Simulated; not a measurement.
The system is TiMo.

```
Mo Ti
1.0
     1.59357   -2.36042    0.00000
     1.59357    2.36042    0.00000
     0.00000    0.00000    4.25072
Mo Ti
1 1
Direct
  0.00000 0.00000 0.00000
  0.50000 0.50000 0.50000
```

The cell comes from a database or a generator and needn't be the stable form of this composition.

* Program: an electronic-structure code
* Task: single point
* Functional: PBE
* Potentials or basis: built-in PAW
* Cutoff: 420 eV (not typed: the program's choice for these potentials)
* k mesh: 10 × 10 × 6
* Occupations: fermi-dirac, width 0.05 eV
* Spin: no spin polarisation

On this cell: pressure -0.3 GPa; largest force under 0.003 eV/Å; band gap on the k mesh none (metal or under the smearing width).

The same run follows on a disturbed copy (atoms moved at random, drawn with an rms of 0.05 Å):

```
Mo Ti
1.0
     1.59357   -2.36042    0.00000
     1.59357    2.36042    0.00000
     0.00000    0.00000    4.25072
Mo Ti
1 1
Direct
  0.00842 0.00481 0.00563
  0.50073 0.49163 0.49888
```

Task: What changes?

Result: The energy (extrapolated to zero smearing) moves by +3.0 meV/atom; pressure -0.2 GPa; largest force 0.264 eV/Å; band gap on the k mesh none (metal or under the smearing width).

Forces on the atoms (eV/Å):
```
Mo  -0.205 -0.039 -0.161
Ti   0.205  0.039  0.161
```

Stress tensor (GPa, compression positive):
```
-0.10 -0.02  0.05
-0.02 -1.52  0.02
 0.05  0.02  1.01
```

Cost: of two timed runs behind this (PBE single point; inputs of 2 atoms), the shorter took 3.8 s of wall time and the longer 7.7 s, on 2 threads of Intel Xeon at 2.7 GHz. Launch command: `dft run input.yaml --threads 2 --pin off --max-ram 5120MiB --backend cpu --events-out ev --progress --plain --runs-dir out`. The hosts were shared, and the program was a development build.
